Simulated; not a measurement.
# BaSi2: stress in a strained cell

BaSi2 is deformed so: equal xx and yy strain of -1 %. What stress and forces result, by LAPW, PAW and all-electron datasets made for the crystal?

Computed with an electronic-structure code (DFT LDA, scalar-relativistic, unless a step's input says otherwise).

### Step 1. The starting structure

It takes space group P-3m1 (No. 164, trigonal). The conventional cell has a = 4.047 Å, b = 4.047 Å, c = 5.330 Å, α = 90.00°, β = 90.00°, γ = 120.00°. Ba (site symmetry -3m) has 6 Si at 3.28 Å in its first shell of neighbours. Si (site symmetry 3m) is surrounded by 3 Si at 2.45 Å and 3 Ba at 3.28 Å.

As a file:

```
Ba Si
1.0
     4.04700    0.00000    0.00000
    -2.02350    3.50480    0.00000
     0.00000    0.00000    5.33000
Ba Si
1 2
Cartesian
  0.0000 0.0000 0.0000
  0.0000 2.3365 2.3026
  2.0235 1.1683 3.0274
```

Atoms are numbered in the order of the input: Ba1, Si2, Si3.

### Step 2. The deformed structure

Space group P-3m1 before, P-3m1 after.

### Step 3. LAPW, all electrons

The input, input.yaml:

```yaml
crystal:
  lattice:
    - [4.0065279384, 0.0, 0.0]
    - [-2.0032639692, 3.4697549756, 0.0]
    - [0.0, 0.0, 5.33]
  atoms:
    - { symbol: Ba, position: [0.0, 0.0, 0.0] }
    - { symbol: Si, position: [0.3333333333, 0.6666666667, 0.432] }
    - { symbol: Si, position: [0.6666666667, 0.3333333333, 0.568] }
kpoints:
  mp_grid: { grid: [12, 12, 8] }
  band_path:
    path:
      - [0.0, 0.0, 0.0]
      - [0.5, 0.0, 0.0]
      - [0.3333333333, 0.3333333333, 0.0]
      - [0.0, 0.0, 0.0]
      - [0.0, 0.0, 0.5]
      - [0.5, 0.0, 0.5]
      - [0.3333333333, 0.3333333333, 0.5]
      - [0.0, 0.0, 0.5]
      - [0.5, 0.0, 0.5]
    npoints: 5
scf:
  occupations: { method: fermi_dirac, width: 0.08 }
hamiltonian:
  xc: lda
  pseudopotentials: { kind: all_electron, lapw: { basis_error: 0.001 } }
output:
  forces: true
  stress: true
  eigenvalues: true
```

Launch:

```console
dft run input.yaml --threads 1 --pin off --max-ram 4096MiB --backend cpu --events-out ev --progress --plain --runs-dir out
```

What it wrote, shortened:

```text
LAPW: plane waves up to 7.250 Å⁻¹, error target 1.0e-3 eV per atom; small_component_spin mean_spin; Si in spheres of 1.212 Å, 12 of its electrons in bands, Dirac shells []; Ba in spheres of 1.445 Å, 28 of its electrons in bands, Dirac shells []
[...]
Pseudopotentials: kind: all_electron
Pseudopotential: Ba, LAPW, valence charge 28, Koelling and Harmon's equation, gaussian nucleus
Pseudopotential: Si, LAPW, valence charge 12, Koelling and Harmon's equation, gaussian nucleus
Functional definition: SPW92
[...]
Crystal: 3 atoms, lattice volume = 74.096 Å³
Basis set: ecut = 200.28771561768662 eV, 481 PW (Γ), exchange–correlation at level 2
Bands: 32, of which v1, the nominal top of the filled ones, is band 26 counted from 1 (25 counted from 0)
Symmetry: 12 space group operations
Space group: P-3m1 (ITA 164), of the structure as read, at distance tolerance 4.2e-5 Å
k-points: 131 of 1152
[...]
SCF iter   1: F=—  HF=-236934.391537 eV  |F-HF|=—  |Δ(HF+E_count)|=         —  Δρ=2.32e-2  dr2=5.25e-1  ethr=1.01e-3  ⟨swp⟩=2.0  Hψ=28271  notcnv=0
[...]
the basis was enlarged: its passes take 113.6 KiB over the memory plan, 1 of 1 planned eigensolver slots
[...]
SCF iter   9: F=-236934.228082 eV  HF=-236934.228083 eV  |F-HF|=5.26e-8  |Δ(HF+E_count)|=   1.13e-7  Δρ=5.88e-6  dr2=6.59e-8  ethr=1.29e-9  ⟨swp⟩=2.6  Hψ=12596  notcnv=0
[...]
the search or the solves at the SCF's close seem to have found levels that the self-consistency loop had missed (the run counts 1). By its estimate they hold under 1e-12 electrons; where the run keeps them, the occupations were computed again with them
NSCF: frozen V_eff on 41 k-points
SCF converged after 9 iterations
Free energy (F): -236934.228082 eV
[...]
E sigma→0 (E₀):  -236934.218965 eV
Entropy (-TS):   -0.018234 eV (-6.078 meV/atom)
Fermi energy:    11.081456 eV
[...]
--- Forces (eV/Å), atoms counted from 1 ---
  atom   1  Ba     0.00000000    -0.00000000     0.00000000
  atom   2  Si     0.00000000    -0.00000000     0.14553507
  atom   3  Si    -0.00000000     0.00000000    -0.14553507
[...]
--- Stress (GPa, compression-positive) ---
       -1.059816      -0.000000       0.000000
        0.000000      -1.059816       0.000000
        0.000000       0.000000      -2.336445
  P = ⅓ Tr σ = -1.4854 GPa (-14.854 kbar)
--- Band table (eV; the first three rows and the last of 131) ---
[...]
```

Wall time 47 s (1 thread of Arm Neoverse V2, shared host); peak memory 0.56 GiB.

Read from it: pressure -1.49 GPa; no gap; largest force 0.146 eV/Å.

### Step 4. PAW on the default files

The input, input.yaml:

```yaml
crystal:
  lattice:
    - [4.0065279384, 0.0, 0.0]
    - [-2.0032639692, 3.4697549756, 0.0]
    - [0.0, 0.0, 5.33]
  atoms:
    - { symbol: Ba, position: [0.0, 0.0, 0.0] }
    - { symbol: Si, position: [0.3333333333, 0.6666666667, 0.432] }
    - { symbol: Si, position: [0.6666666667, 0.3333333333, 0.568] }
kpoints:
  mp_grid: { grid: [12, 12, 8] }
scf:
  occupations: { method: fermi_dirac, width: 0.08 }
hamiltonian:
  xc: lda
  pseudopotentials: { kind: paw }
output:
  forces: true
  stress: true
  eigenvalues: true
  efg: { contact_densities: true }
```

Launch:

```console
dft run input.yaml --threads 1 --pin off --max-ram 4096MiB --backend cpu --events-out ev --progress --plain --runs-dir out
```

What it wrote:

```text
Ba: output.efg is read without spin–orbit coupling, which moves field gradients at and beside such atoms by some per cent and up to a factor of two; PAW files take it under magnetization.noncollinear and magnetization.spin_orbit
Engine: dft
Pseudopotentials: kind: paw
Pseudopotential: Ba, paw, valence charge 10, recommended cutoff 420 eV (normal)
Pseudopotential: Si, paw, valence charge 4, recommended cutoff 420 eV (normal)
Functional definition: SPW92
  exchange = slater_x
  correlation = pw_c
Crystal: 3 atoms, lattice volume = 74.096 Å³
Basis set: ecut = 420 eV, 1421 PW (Γ)
Bands: 13, of which v1, the nominal top of the filled ones, is band 9 counted from 1 (8 counted from 0)
Symmetry: 12 space group operations
Space group: P-3m1 (ITA 164), of the structure as read, at distance tolerance 4.2e-5 Å
k-points: 131 of 1152
Non-local potential: Ba, projectors of the file, l = 0: 3, l = 1: 2, l = 2: 2, l = 3: 2
Non-local potential: Si, projectors of the file, l = 0: 2, l = 1: 2, l = 2: 2
PAW form: soft (Blöchl's): semilocal exchange-correlation on the pseudo side does not see the compensation charge
PAW frozen core: Ba, regenerated for the run's functional, and the local potential with it (the file was generated under x = pbe(κ = 0.804, μ = 0.2195149727645171), c = pbe(β = 0.06672455060314922))
PAW frozen core: Si, regenerated for the run's functional, and the local potential with it (the file was generated under x = pbe(κ = 0.804, μ = 0.2195149727645171), c = pbe(β = 0.06672455060314922))
PAW one-centre angular grid: Ba, 194 points (default); XC on 64 Gauss nodes
PAW one-centre angular grid: Si, 110 points (default); XC on 64 Gauss nodes
Initial density: superposition of atomic densities (neutral atoms: chi_scale 0, normalization atom), corrected by the library's trained network
Initial wavefunctions: pseudopotential atomic-orbital guess
Functional: x = slater, c = lda
SCF iter   1: F=—  HF=-6998.238325 eV  |F-HF|=—  |Δ(HF+E_count)|=         —  Δρ=4.50e-3  dr2=1.86e-2  ethr=1.77e-3  ⟨swp⟩=6.9  Hψ=12391  notcnv=0
preconditioner: auto → none  [metal: Δε(μ)=0.029 eV  Ē_g=9.878 eV  σ=0.080 eV  W_gap=0.09  n_scr=8 (ndim 8)  ℏωp=17.3 eV  f_vac=0.000  D(μ)=0.83/eV (n_scr^D=2)  sad-step TF]
SCF iter   2: F=—  HF=-6998.235068 eV  |F-HF|=—  |Δ(HF+E_count)|=   3.26e-3  Δρ=2.69e-3  dr2=7.75e-3  ethr=1.04e-4  ⟨swp⟩=1.3  Hψ=2795  notcnv=0
SCF iter   3: F=—  HF=-6998.233519 eV  |F-HF|=—  |Δ(HF+E_count)|=   1.55e-3  Δρ=5.43e-4  dr2=8.16e-4  ethr=4.31e-5  ⟨swp⟩=2.0  Hψ=2315  notcnv=0
SCF iter   4: F=—  HF=-6998.233281 eV  |F-HF|=—  |Δ(HF+E_count)|=   2.38e-4  Δρ=1.40e-4  dr2=2.96e-5  ethr=4.53e-6  ⟨swp⟩=2.1  Hψ=2250  notcnv=0
SCF iter   5: F=—  HF=-6998.233272 eV  |F-HF|=—  |Δ(HF+E_count)|=   9.15e-6  Δρ=4.93e-5  dr2=1.67e-6  ethr=1.64e-7  ⟨swp⟩=2.0  Hψ=2727  notcnv=0
SCF iter   6: F=-6998.233271 eV  HF=-6998.233271 eV  |F-HF|=4.21e-8  |Δ(HF+E_count)|=   4.24e-7  Δρ=1.21e-5  dr2=7.25e-8  ethr=5.56e-10  ⟨swp⟩=5.0  Hψ=10020  notcnv=0
SCF 1 converged in 6 iterations: F = -6998.233271 eV  dr2 = 7.25e-8
SCF converged after 6 iterations
Free energy (F): -6998.233271 eV
Harris-Foulkes:  -6998.233271 eV  (|F-HF|=4.21e-8)
Internal energy: -6998.214960 eV  (E = F + TS)
E sigma→0 (E₀):  -6998.224116 eV
Entropy (-TS):   -0.018311 eV (-6.104 meV/atom)
Fermi energy:    8.846197 eV
--- Per-component energies (eV) ---
  E_band       = -18.795110
  E_kinetic    = 250.664912
  E_local      = -286.132499  (includes V_loc(G=0)·N_el)
  E_nonlocal   = 113.977325
  E_hartree    = 89.205955
  E_xc         = -277.622696
  E_vxc        = -231.604502  (∫ρ·V_xc dr)
  E_paw        = -6029.708855  (= ΣΔE_a)
  E_vpaw       = -44.114700  (= ΣTr[D̂ρ^β])
  E_aug_tail   = 0.000010  (compensation charges beyond the density's cutoff)
  E_ewald      = -859.050289
  E_core_change = 0.451177  (= ΣΔE_core)
  E_smearing   = -0.018311  (= −TS)
  E_closure    = -0.000000  (closes the sum)
  Σ components = -6998.233271   (vs F -6998.233271, Δ=0.00e0)
--- Forces (eV/Å), atoms counted from 1 ---
  atom   1  Ba     0.00000000     0.00000000     0.00000000
  atom   2  Si     0.00000000    -0.00000000     0.14718624
  atom   3  Si     0.00000000     0.00000000    -0.14718624
  max |Σ_I F_I| component: 5.26e-31 eV/Å
--- Stress (GPa, compression-positive) ---
       -1.055479       0.000000       0.000000
        0.000000      -1.055479       0.000000
        0.000000       0.000000      -2.328324
  P = ⅓ Tr σ = -1.4798 GPa (-14.798 kbar)
--- PAW observables at the nuclei: V_zz in 10²¹ V/m², potentials from the cell's mean, atoms counted from 1 ---
  atom   1  Ba V_zz =    -0.696068   η = 0.0000   by run symmetry: allowed
            electrostatic potential = -9623.962768 V   contact ρ = 2057505.578621 e/Å³
  atom   2  Si V_zz =    -1.956174   η = 0.0000   by run symmetry: allowed
            electrostatic potential = -1362.008285 V   contact ρ = 12694.556775 e/Å³
  atom   3  Si V_zz =    -1.956174   η = 0.0000   by run symmetry: allowed
            electrostatic potential = -1362.008285 V   contact ρ = 12694.556775 e/Å³
--- Band table (eV; the first three rows and the last of 131) ---
  k-point 0: bands = ["-18.9452", "-4.4394", "-3.6909", "-3.6909", "-2.1517", "5.9173", "7.1780", "7.1780", "7.5891", "9.3539", "10.9292", "10.9292", "12.2138"]
  k-point 1: bands = ["-18.9447", "-4.5301", "-3.6899", "-3.6899", "-1.9859", "5.5411", "7.2060", "7.2060", "7.9472", "9.3805", "10.6710", "10.6710", "12.0253"]
  k-point 2: bands = ["-18.9434", "-4.7152", "-3.6873", "-3.6873", "-1.6038", "4.8697", "7.2784", "7.2784", "8.6128", "9.4593", "10.2389", "10.2389", "11.6103"]
  k-point 130: bands = ["-18.8150", "-4.4433", "-4.4433", "-4.2366", "0.7313", "0.7313", "4.8493", "7.4852", "7.4852", "10.6003", "11.8925", "11.8925", "12.8470"]
```

It took 8 s on 1 thread of Arm Neoverse V2, shared host; peak memory 0.45 GiB.

In short: pressure -1.48 GPa; no gap; largest force 0.147 eV/Å; Vzz Ba1 -0.70 (η = 0.00), Si2 -1.96 (η = 0.00) (10²¹ V/m²).

### Step 5. Datasets made for this crystal

input.yaml, as its differences from that of step 4:

```diff
@@ -15,3 +15,3 @@
   xc: lda
-  pseudopotentials: { kind: paw }
+  pseudopotentials: { kind: all_electron, datasets: crystal }
 output:
```

Launch:

```console
dft run input.yaml --threads 1 --pin off --max-ram 4096MiB --backend cpu --events-out ev --progress --plain --runs-dir out
```

What it wrote:

```text
hamiltonian.pseudopotentials.datasets: crystal makes datasets for this crystal and solves the spheres of its atoms anew in each pass: cutoff 220.0 eV, the density's 880.0 eV; for an error of 0.50 meV an atom under PBE, 1.5 meV for the cell; an energy difference from a run of another recipe may be off by several times the error for the cell, under r2SCAN by more, where some 0.1 meV an atom stays at smaller errors; Si in spheres of 1.212 Å, 4 of its electrons in bands; Ba in spheres of 1.376 Å, 10 of its electrons in bands
band count auto-derived: 14 (N_el = 18.0; filled up to band 9; 13 by the electrons, moments and atoms)
Ba: output.efg is read without spin–orbit coupling, which moves field gradients at and beside such atoms by some per cent and up to a factor of two; PAW files take it under magnetization.noncollinear and magnetization.spin_orbit
Engine: dft
Pseudopotentials: kind: all_electron
Pseudopotential: Ba, paw, valence charge 10, recommended cutoff 220 eV (normal), Koelling and Harmon's equation, gaussian nucleus
Pseudopotential: Si, paw, valence charge 4, recommended cutoff 220 eV (normal), Koelling and Harmon's equation, gaussian nucleus
Functional definition: SPW92
  exchange = slater_x
  correlation = pw_c
Crystal: 3 atoms, lattice volume = 74.096 Å³
Basis set: ecut = 220 eV, 553 PW (Γ)
Bands: 14, of which v1, the nominal top of the filled ones, is band 9 counted from 1 (8 counted from 0)
Symmetry: 12 space group operations
Space group: P-3m1 (ITA 164), of the structure as read, at distance tolerance 4.2e-5 Å
k-points: 131 of 1152
Non-local potential: Ba, projectors of the file, l = 0: 2, l = 1: 2, l = 2: 2, l = 3: 2
Non-local potential: Si, projectors of the file, l = 0: 1, l = 1: 1
PAW form: soft (Blöchl's): semilocal exchange-correlation on the pseudo side does not see the compensation charge
PAW one-centre angular grid: Ba, 194 points (default); XC on its mesh's 1851 points in the sphere
PAW one-centre angular grid: Si, 110 points (default); XC on its mesh's 1959 points in the sphere
Initial density: superposition of atomic densities (neutral atoms: chi_scale 0, normalization atom)
Initial wavefunctions: pseudopotential atomic-orbital guess
Functional: x = slater, c = lda
iter 1 solved again at ethr=3.42e-3 eV; its pass at ethr=1.00e-1 eV (dr2=6.16e-1 eV) is discarded
SCF iter   1: F=—  HF=-236934.374667 eV  |F-HF|=—  |Δ(HF+E_count)|=         —  Δρ=2.62e-2  dr2=6.17e-1  ethr=3.42e-3  ⟨swp⟩=4.7  Hψ=12461  notcnv=0
preconditioner: auto → none  [metal: Δε(μ)=0.038 eV  Ē_g=10.273 eV  σ=0.080 eV  W_gap=0.12  n_scr=8 (ndim 8)  ℏωp=17.3 eV  f_vac=0.003  D(μ)=0.77/eV (n_scr^D=2)  sad-step TF]
SCF iter   2: F=—  HF=-236934.278640 eV  |F-HF|=—  |Δ(HF+E_count)|=   9.60e-2  Δρ=1.57e-2  dr2=2.28e-1  ethr=3.42e-3  ⟨swp⟩=2.0  Hψ=3671  notcnv=0  defer=2
iter 3 solved again at ethr=2.33e-5 eV; its pass at ethr=1.27e-3 eV (dr2=4.20e-3 eV) is discarded
SCF iter   3: F=—  HF=-236934.230969 eV  |F-HF|=—  |Δ(HF+E_count)|=   4.77e-2  Δρ=2.18e-3  dr2=4.70e-3  ethr=2.33e-5  ⟨swp⟩=3.6  Hψ=10046  notcnv=0  defer=12
SCF iter   4: F=—  HF=-236934.229601 eV  |F-HF|=—  |Δ(HF+E_count)|=   1.37e-3  Δρ=7.52e-4  dr2=1.45e-3  ethr=2.33e-5  ⟨swp⟩=3.6  Hψ=4241  notcnv=0  defer=6
SCF iter   5: F=—  HF=-236934.229374 eV  |F-HF|=—  |Δ(HF+E_count)|=   2.27e-4  Δρ=4.34e-4  dr2=6.61e-4  ethr=8.05e-6  ⟨swp⟩=3.5  Hψ=5027  notcnv=0  defer=6
SCF iter   6: F=—  HF=-236934.229210 eV  |F-HF|=—  |Δ(HF+E_count)|=   1.64e-4  Δρ=2.09e-4  dr2=1.40e-4  ethr=3.67e-6  ⟨swp⟩=2.3  Hψ=3111  notcnv=0  defer=4
SCF iter   7: F=—  HF=-236934.229185 eV  |F-HF|=—  |Δ(HF+E_count)|=   2.48e-5  Δρ=3.71e-5  dr2=2.99e-6  ethr=7.76e-7  ⟨swp⟩=3.2  Hψ=3565  notcnv=0  defer=1
SCF iter   8: F=—  HF=-236934.229186 eV  |F-HF|=—  |Δ(HF+E_count)|=   6.71e-7  Δρ=1.17e-5  dr2=9.72e-8  ethr=1.66e-8  ⟨swp⟩=4.1  Hψ=5041  notcnv=0  defer=1
SCF iter   9: F=-236934.229186 eV  HF=-236934.229186 eV  |F-HF|=2.58e-8  |Δ(HF+E_count)|=   1.54e-8  Δρ=5.17e-6  dr2=3.36e-8  ethr=5.40e-10  ⟨swp⟩=3.1  Hψ=3543  notcnv=0
SCF 1 converged in 9 iterations: F = -236934.229185 eV  dr2 = 3.36e-8
  Residual-converged pass: ⟨swp⟩=4.7  Hψ=5355  notcnv=0  max |occ|·‖R‖ = 6.4e-6 eV (tolerance 6.5e-6 eV)  dr2=3.60e-8  dr2_onsite=1.35e-8  max |Δocc| = 2.3e-8
SCF converged after 9 iterations
Free energy (F): -236934.229185 eV
Harris-Foulkes:  -236934.229185 eV  (|F-HF|=2.58e-8)
Internal energy: -236934.210949 eV  (E = F + TS)
E sigma→0 (E₀):  -236934.220067 eV
Entropy (-TS):   -0.018236 eV (-6.079 meV/atom)
Past the cutoff: the bands carry plane waves up to 1.75 times it, of which those up to 1.5 times it add -0.000134 eV an atom, each by itself; the spheres take 0.000041 eV an atom off the energy for waves past 1.75 times it
By the cutoff:   a pressure is off by up to 0.004 GPa (1.2 times the spheres' own share and the shells' term, over an atom's volume, and 0.004 GPa: a bound that held against runs at twice the plane waves)
Past the cutoffs: a stress includes 0.0001 GPa for waves and charges beyond them, in addition to the slope of what the spheres take
In the spheres:  the bands' charges fall short by 2.2e-6 e at most (sound up to 1e-3)
Fermi energy:    11.081410 eV
--- Per-component energies (eV) ---
  The terms above E_closure are by the made datasets' own strengths, without shells solved beside the bands.
--- Forces (eV/Å), atoms counted from 1 ---
  atom   1  Ba    -0.00000000     0.00000000     0.00000000
  atom   2  Si     0.00000000    -0.00000000     0.14549616
  atom   3  Si     0.00000000     0.00000000    -0.14549616
  max |Σ_I F_I| component: 1.31e-31 eV/Å
--- Stress (GPa, compression-positive) ---
       -1.065746       0.000000       0.000000
        0.000000      -1.065746       0.000000
        0.000000       0.000000      -2.341458
  P = ⅓ Tr σ = -1.4910 GPa (-14.910 kbar)
--- PAW observables at the nuclei: V_zz in 10²¹ V/m², potentials from the cell's mean, atoms counted from 1 ---
  atom   1  Ba V_zz =    -0.699448   η = 0.0000   by run symmetry: allowed
            electrostatic potential = -9618.968009 V   contact ρ = 2057091.344492 e/Å³
  atom   2  Si V_zz =    -2.020733   η = 0.0000   by run symmetry: allowed
            electrostatic potential = -1358.794690 V   contact ρ = 12703.361241 e/Å³
  atom   3  Si V_zz =    -2.020733   η = 0.0000   by run symmetry: allowed
            electrostatic potential = -1358.794690 V   contact ρ = 12703.361241 e/Å³
--- Band table (eV; the first three rows and the last of 131) ---
  k-point 0: bands = ["-16.7097", "-2.2047", "-1.4564", "-1.4564", "0.0866", "8.1462", "9.4148", "9.4148", "9.8241", "11.5982", "13.1667", "13.1667"]
  k-point 1: bands = ["-16.7092", "-2.2951", "-1.4554", "-1.4554", "0.2523", "7.7710", "9.4429", "9.4429", "10.1813", "11.6247", "12.9081", "12.9081"]
  k-point 2: bands = ["-16.7079", "-2.4800", "-1.4528", "-1.4528", "0.6343", "7.1004", "9.5154", "9.5154", "10.8466", "11.7032", "12.4756", "12.4756"]
  k-point 130: bands = ["-16.5795", "-2.2088", "-2.2088", "-2.0016", "2.9689", "2.9689", "7.0862", "9.7177", "9.7177", "12.8361", "14.1295", "14.1295"]
```

Run time: 14 s. Hardware: 1 thread of Arm Neoverse V2, shared host; peak memory 0.58 GiB.

Read from it: pressure -1.49 GPa; no gap; largest force 0.145 eV/Å; Vzz Ba1 -0.70 (η = 0.00), Si2 -2.02 (η = 0.00) (10²¹ V/m²).

### Step 6. Stress and forces compared

Stress (GPa, compression positive):

```csv
method,xx,yy,zz,yz,xz,xy
LAPW,-1.06,-1.06,-2.34,0.00,0.00,0.00
PAW,-1.06,-1.06,-2.33,0.00,0.00,0.00
crystal datasets,-1.07,-1.07,-2.34,0.00,0.00,0.00
```

Forces (eV/Å):

| atom | LAPW x | LAPW y | LAPW z | PAW x | PAW y | PAW z | crystal datasets x | crystal datasets y | crystal datasets z |
| --- | --- | --- | --- | --- | --- | --- | --- | --- | --- |
| Ba1 | 0.000 | 0.000 | 0.000 | 0.000 | 0.000 | 0.000 | 0.000 | 0.000 | 0.000 |
| Si2 | 0.000 | 0.000 | 0.146 | 0.000 | 0.000 | 0.147 | 0.000 | 0.000 | 0.145 |
| Si3 | 0.000 | 0.000 | -0.146 | 0.000 | 0.000 | -0.147 | 0.000 | 0.000 | -0.145 |

| method | pressure (GPa) | largest force (eV/Å) | Vzz Ba1 (10²¹ V/m²) | Vzz Si2 (10²¹ V/m²) | SCF cycles, by the record's count |
| --- | --- | --- | --- | --- | --- |
| LAPW | -1.49 | 0.146 | – | – | 9 |
| PAW | -1.48 | 0.147 | -0.70 | -1.96 | 6 |
| crystal datasets | -1.49 | 0.145 | -0.70 | -2.02 | 9 |

### Step 7. Outcome

| quantity | value |
| --- | --- |
| pressure | LAPW -1.49, PAW -1.48, crystal datasets -1.49 GPa |
| largest shear or deviatoric stress (LAPW) | 0.85 GPa |

The largest part of the stress beyond the pressure is 0.85 GPa in size, in the zz component; the atoms are carried along and not relaxed. No run of the undeformed cell stands beside it, so pressure and stress hold what the given cell had before the change, as far as its symmetry allows. PAW: stress within 0.01 GPa of LAPW, forces within 2 meV/Å. Crystal datasets: stress within 0.01 GPa of LAPW, forces within 1 meV/Å. Spin-orbit coupling is left out, though the cell holds Ba; in elements this heavy it can shift bands and gaps by tenths of an eV.
